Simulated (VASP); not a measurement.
Crystal: BH8N.

```xyz
20
Lattice="8.6405 0.0000 0.0000 0.0000 4.1426 0.0000 0.0000 0.0000 4.0899" Properties=species:S:1:pos:R:3 pbc="T T T"
B     6.4804    1.8833    2.1441
B     2.1601    2.2592    2.1441
H     3.7514    3.5206    3.6802
H     4.8891    0.6220    3.6802
H     0.5688    3.5206    3.6802
H     8.0717    0.6220    3.6802
H     3.6882    0.5688    0.7825
H     4.9523    3.5738    0.7825
H     0.6321    0.5688    0.7825
H     8.0084    3.5738    0.7825
H     7.4763    2.3731    2.6573
H     1.1641    1.7694    2.6573
H     5.4844    2.3731    2.6573
H     3.1561    1.7694    2.6573
H     6.4804    0.6657    2.3354
H     2.1601    3.4768    2.3354
H     6.4804    2.0915    0.9342
H     2.1601    2.0510    0.9342
N     4.3202    0.0000    0.1903
N     0.0000    0.0000    0.1903
```

The cell comes from a database or a generator and needn't be the stable form of this composition.

Base run:

| Quantity | Value |
| --- | --- |
| Program | VASP 6.6.1 |
| Functional | PBE |
| Potentials or basis | VASP PAW PBE potentials, release 64 (B, H, N) |
| Cutoff | 520 eV |
| k mesh | 4 × 7 × 7 |
| Occupations | fermi-dirac, width 0.05 eV |
| Spin | no spin polarisation |

Its results: band gap on the k mesh 5.62 eV, indirect (least direct gap 5.63 eV); pressure -0.2 GPa; largest force 0.202 eV/Å.

Task: The run is repeated on the same cell with these changes: functional from PBE to r2SCAN; further incar settings from LREAL = Auto; ALGO = Fast; EDIFF = 1e-08; NBANDS = 32 to LREAL = Auto; ALGO = Normal; EDIFF = 1e-08; NBANDS = 32. What comes out?

Result: Band gap on the k mesh 6.12 eV, indirect (least direct gap 6.13 eV); pressure -2.1 GPa; largest force 0.285 eV/Å.

Caveats: an odd mesh through Γ misses points on the zone boundary, where band edges often lie; the PAW data sets were made with another functional, which shifts forces and pressure a little (some runs).

Timing: of two timed runs behind this (inputs of 20 atoms), the shorter needed 7 min of wall time and the longer 17 min, on one MPI rank of Intel Xeon Platinum 8259CL (Skylake/Cascade Lake). Launch command: `mpirun -np 1 vasp_std > vasp.out`. The hosts were shared, so the times are rough.
